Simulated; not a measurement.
## GdRu2: H interstitial

All numbers are calculated (PBEsol, collinear spin, no spin-orbit coupling; PAW set soft_2, 420 eV, k-mesh 3×3×3), not measured.

The relaxed host crystal (no gap at this level of theory):

```yaml
crystal:
  lattice:
    - [2.64085, 1.52470, 4.31206]
    - [-2.64085, 1.52470, 4.31206]
    - [0.00000, -3.04940, 4.31206]
  atoms:
    - { symbol: Gd, position: [0.37562, 0.37562, 0.37562] }
    - { symbol: Gd, position: [0.62561, 0.62561, 0.62561] }
    - { symbol: Ru, position: [0.99826, 0.99826, 0.99826] }
    - { symbol: Ru, position: [0.00123, 0.00123, 0.49821] }
    - { symbol: Ru, position: [0.49821, 0.00123, 0.00123] }
    - { symbol: Ru, position: [0.00123, 0.49821, 0.00123] }
```

Supercell of 24 atoms, rows of the matrix [[-1,1,1],[1,-1,1],[1,1,-1]] times the cell vectors; H interstitial at (0.000, 0.375, 0.458) in fractions of the cell above. Atoms are relaxed at the host's cell, from a start shaken by 0.05 Å near the defect.

Nearest atoms to the added H: relaxed Ru 1.72 Å, Ru 1.72 Å, Gd 2.14 Å, Gd 2.19 Å, Ru 2.78 Å.

| charge | moment of the cell (μB) | moment on H (μB) | gap of the cell on the mesh (eV) |
| --- | --- | --- | --- |
| 0 | 53.76 | 0.00 | 0.00 |

Formation energy of the neutral defect: -0.22 eV, taking atoms from and to the elements' standard states (no corrections for gases), so it belongs to those chemical potentials alone.

A negative value doesn't mean that the atoms enter by themselves: with the elements as reservoirs, compounds of them would form first.

Caveats: Gd without a U keeps its half-filled shell, but its 4f levels lie too near the Fermi level; open f or d shells may hold a state above the lowest; small supercell, so energies and levels can be off by tenths of an eV; one random start near the defect, so other minima are possible.

Wall times, where recorded: PBEsol single point (24 atoms), 27 s; PBEsol cell relaxation (6 atoms), 3.1 min; PBEsol relaxation (25 atoms), 5.2 min. They ran on 8 threads of Intel Xeon 6975P-C (Granite Rapids). Launch command: `dft run input.yaml --threads 8 --pin off --max-ram 14336MiB --backend cpu --events-out ev --progress --plain --runs-dir out`. Each time covers all that its run computed. The machines were shared, and the program was a development build.
